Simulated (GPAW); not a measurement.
The system is V.

```
CELL_PARAMETERS angstrom
-1.51435 1.51435 1.51435
1.51435 -1.51435 1.51435
1.51435 1.51435 -1.51435
ATOMIC_POSITIONS crystal
V 0.00000 0.00000 0.00000
```

Program: GPAW 26.7.0. Alike in all runs: task band structure; potentials or basis PAW data sets generated in the run's folder for this functional, pw; spin collinear, ferromagnetic start; cell as given; k mesh 12 × 12 × 12; cutoff (eV) 600; smearing fermi-dirac 0.05 eV.

Task: Order these runs on this cell by their pressure, lowest first.
A. level PBEsol+U; U V d U = 8 eV
B. level PBEsol+U; U V d U = 3 eV
C. level PBEsol+U; U V d U = 1 eV
D. level PBEsol
E. level PBEsol+U; U V d U = 6 eV

Result: D (-10.7 GPa), C (-8.2 GPa), B (0.9 GPa), E (58.8 GPa), A (72.8 GPa).

Caveats: the U is typed as a test and isn't derived for this compound (some runs); the pressure on the cell as given is tens of GPa (some runs).

Runs at the PBE level aren't shown here.

Wall time of the runs: PBEsol band structure, 39 s; PBEsol+U band structure (4 runs), 36 to 51 s each. They ran on one thread of Arm Neoverse V1. The times give a sense of scale, and aren't a controlled comparison. The hosts were shared with other jobs.
